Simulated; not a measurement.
A 4-atom cell of Ba2NCl (R-3m) from a materials database (r2SCAN geometry), in the program:

Space group R-3m:H (No. 166). a = 4.103 Å, b = 4.103 Å, c = 22.870 Å, α = 90.00°, β = 90.00°, γ = 120.00°
```csv
atom,site,symmetry,x,y,z
Ba,6c,3m,0.0000,0.0000,0.2310
N,3b,-3m,0.3333,0.6667,0.1667
Cl,3a,-3m,0.0000,0.0000,0.0000
```

G0W0@r2SCAN with 418 empty bands, a screening cutoff of 140 eV and a 4×4×4 mesh (PAW, contour deformation) gives 1.940 eV over the mesh points, from an r2SCAN gap of 1.259 eV; it sums over 434 bands with 411 plane waves in the screening and a wave cutoff of 500 eV. The G0W0 figures hold for the stated bands, cutoff and mesh and aren't extrapolated. Calculated for a static, non-magnetic cell.

Task: Estimate the gap with empty bands 180, screening cutoff 80 eV.

Result: 1.788 eV (-0.152 eV), from a Kohn-Sham gap of 1.259 eV.

Task: Estimate the gap with starting point HSE06.

Result: 2.281 eV (+0.341 eV), from a Kohn-Sham gap of 1.937 eV.

The runs are scalar-relativistic, without spin-orbit coupling.

Timing: 3 timed runs behind this (inputs of 4 atoms) took 3.4 to 21 min of wall time each, on 2 threads of Arm Neoverse V1. Launch command: `dft run input.yaml --threads 2 --pin off --max-ram 3686MiB --backend cpu --events-out ev --progress --plain --runs-dir out`. The hosts were shared with other jobs. The program was a development build.
